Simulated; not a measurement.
**Ti₂SnC: computed properties**

The calculation used an electronic-structure code, DFT PBEsol, scalar-relativistic, plane waves, PAW.

Cutoff 420 eV; k points 12×12×4 on the computed 8-atom cell (Γ-centred); Gaussian smearing, width 0.10 eV; no spin polarisation.

The structure is relaxed at this level of theory with its symmetry kept. Whether it is the stable form of this composition wasn't checked.

```cif
data_structure
_symmetry_space_group_name_H-M 'P 1'
_symmetry_Int_Tables_number 1
_cell_length_a 3.1396
_cell_length_b 3.1396
_cell_length_c 13.6289
_cell_angle_alpha 90.000
_cell_angle_beta 90.000
_cell_angle_gamma 120.000
_cell_volume 116.34
loop_
_atom_site_label
_atom_site_type_symbol
_atom_site_fract_x
_atom_site_fract_y
_atom_site_fract_z
_atom_site_occupancy
Ti1 Ti 0.33333 0.66667 0.08111 1
Ti2 Ti 0.33333 0.66667 0.41889 1
Ti3 Ti 0.66667 0.33333 0.58111 1
Ti4 Ti 0.66667 0.33333 0.91889 1
Sn1 Sn 0.33333 0.66667 0.75000 1
Sn2 Sn 0.66667 0.33333 0.25000 1
C1 C 0.00000 0.00000 0.00000 1
C2 C 0.00000 0.00000 0.50000 1
```

* Space group: P6_3/mmc (No. 194)
* Volume per atom: 14.54 Å³
* Formation energy from the elements' standard states (uncorrected): -0.815 eV/atom
* Kohn–Sham band gap: none (metal)
* Density of states at the Fermi level: 3.45 states/eV per cell
* Löwdin character within 0.5 eV of the Fermi level: Ti 3d 83 %, Sn 5p 9 %
* Bulk modulus: 148 GPa
* Its pressure derivative: 4.8
* Bader charges (e): Ti (4 in the cell) 1.36, Sn (2 in the cell) -0.76, C (2 in the cell) -1.95

Run times: 12 of the runs behind this (inputs of 2 to 8 atoms) took 0.39 to 89 s of wall time each (median 44 s), on 2 to 4 threads of Arm Neoverse V2 or Intel Xeon Platinum 8259CL (Skylake/Cascade Lake), where recorded. For example: PBEsol fixed-volume relaxation (7 runs), 35 to 58 s each on 2 threads; PBEsol cell relaxation, 66 s on 2 threads; PBEsol single point, 89 s on 2 threads. This isn't a like-for-like benchmark. Some hosts were shared, and the program was a development build.
